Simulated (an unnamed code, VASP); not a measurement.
Two plane-wave programs on GaP

INCAR

```
SYSTEM = GaP
PREC     = Accurate       ! precision mode
ENCUT    = 600            ! plane-wave cutoff, eV
EDIFF    = 1E-6           ! SCF threshold, eV
ISMEAR   = -1             ! smearing method
SIGMA    = 0.05           ! smearing width, eV
LREAL    = .FALSE.        ! projectors in reciprocal space
LASPH    = .TRUE.         ! aspherical terms in the spheres
NELM     = 60             ! most SCF steps
ALGO     = Fast           ! electronic algorithm
ISIF     = 3              ! what is computed and relaxed
LWAVE    = .FALSE.        ! write WAVECAR
LCHARG   = .FALSE.        ! write CHGCAR
GGA      = RE             ! functional
IVDW     = 12             ! dispersion correction
IBRION   = 2              ! ionic algorithm
NSW      = 40             ! ionic steps
EDIFFG   = -0.01          ! ionic threshold
```

The input KPOINTS:

```
regular mesh
0
G
  8 8 4
  0 0 0
```

Contents of POSCAR:

```
GaP
1.0
    3.8417188846      0.0000000000      0.0000000000
   -1.9208594423      3.3270261483      0.0000000000
    0.0000000000      0.0000000000      6.3329327300
Ga P
2 2
Direct
    0.3333333333      0.6666666667      0.0000544900
    0.6666666667      0.3333333333      0.5000544900
    0.3333333333      0.6666666667      0.3739455100
    0.6666666667      0.3333333333      0.8739455100
```

File input.yaml:

```yaml
crystal:
  lattice:
    - [3.8417188846, 0.0, 0.0]
    - [-1.9208594423, 3.3270261483, 0.0]
    - [0.0, 0.0, 6.33293273]
  atoms:
    - { symbol: Ga, position: [0.3333333333, 0.6666666667, 5.449e-05] }
    - { symbol: Ga, position: [0.6666666667, 0.3333333333, 0.50005449] }
    - { symbol: P, position: [0.3333333333, 0.6666666667, 0.37394551] }
    - { symbol: P, position: [0.6666666667, 0.3333333333, 0.87394551] }
hamiltonian:
  xc: revpbe
  pseudopotentials: { kind: paw }
  dispersion: d3bj
kpoints:
  mp_grid: { grid: [8, 8, 4] }
scf:
  occupations: { method: fermi_dirac, width: 0.05 }
output:
  forces: true
  stress: true
relax:
  f_tol: 0.01
  max_steps: 40
  cell: { stress_tol: 0.05 }
```

Measurements of this composition are mostly on another form, of space group No. 216.

Alike in both runs: task relaxation of cell and atoms; functional revPBE; dispersion D3(BJ); k mesh 8 × 8 × 4; occupations fermi-dirac, width 0.05 eV; no spin polarisation.

|  | VASP | unnamed code |
| --- | --- | --- |
| version | VASP 6.6.1 | unnamed code |
| potentials or method | VASP PAW PBE potentials, release 64 (Ga_d, P) | unnamed-code PAW |
| plane-wave cutoff (eV) | 600 | 420 |
| valence electrons in the cell | 36 | 36 |

VASP gave:

```
relaxed volume (Å³/atom)                                     : 19.88
relaxed cell length with the largest relative difference (Å) : 3.816
energy change over the relaxation (meV/atom)                 : -2
```

Q: Estimate the unnamed code's values.

A: Relaxed volume (Å³/atom): 19.91; relaxed cell length with the largest relative difference (Å): 3.819; energy change over the relaxation (meV/atom): -1.

Caveats: the PAW data sets were made with another functional, which shifts forces and pressure a little (VASP); the plane-wave basis is chosen anew once the cell has moved, so the energies of steps on either side of that aren't comparable (unnamed code); the PAW data sets come from PBE, with cores solved anew for the run's functional, which leaves a small shift of forces and pressure (unnamed code). A k mesh can miss the band edges. revPBE gaps usually lie below the measured ones, often by a third to a half.

Run times:

- unnamed code: 3.2 s of wall time on 2 threads of an AMD EPYC 9R45 (Zen 5), started by `dft run input.yaml --threads 2 --pin off --max-ram 5632MiB --backend cpu --events-out ev --progress --plain --runs-dir out`.

Each run was timed once on a shared host, so it is rough. The unnamed code's time covers its whole relaxation, of 5 steps. The unnamed code was a development build. These times show the scale of the cost.
